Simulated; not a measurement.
## HgO: strain energy, fitted

HgO, I4/mmm, a = 3.380 Å, c = 4.947 Å. This isn't the usual stable structure of the compound. The program: PBEsol, PAW, 420 eV, Γ-centred 12×12×8 mesh on 4 atoms, Gaussian smearing 0.10 eV; no spin polarisation. Series: equal strain along all axes, cell held, atoms fixed by symmetry; x is the strain in per cent. y is the free energy over the unstrained cell, V0 = 14.127 Å³/atom.

```
x (%) y (meV/atom)
 -6.0        247.59
 -4.0        101.09
 -2.0         23.28
  0.0          0.00
  2.0         19.61
  4.0             ?
  6.0        150.88
```

Question: Fit y = c2 x² + c3 x³ to the other rows, turn c2 into a modulus, and predict the missing energy.

Answer: Least squares on the rows shown. y = 5.5228 x² − 0.22282 x³. In eV per unit strain² c2 is 55.23; the stiffness is B for this strain (E = 9/2 B V0 ε², shape held): 2 × 55.23 × 160.2 / (9 × 14.127) = 139 GPa. At x = 4.0 the fit asked for gives 74.10 meV/atom. The run gave 72.53 meV/atom, so the fit is 1.57 meV/atom too high, within twice the rms miss on the fitted rows (0.85 meV/atom).

Spin–orbit coupling is left out, which can shift energies with elements as heavy as these.

Run times: 7 of the runs behind this (PBEsol single point; inputs of 4 atoms) took 7.4 to 11 s of wall time each (median 9.6 s), on one thread (processor not recorded). Launch command of the longest: `dft run input.yaml --threads 1 --pin off --max-ram 1331MiB --backend cpu --events-out ev --progress --plain --runs-dir out`. The program was a development build.
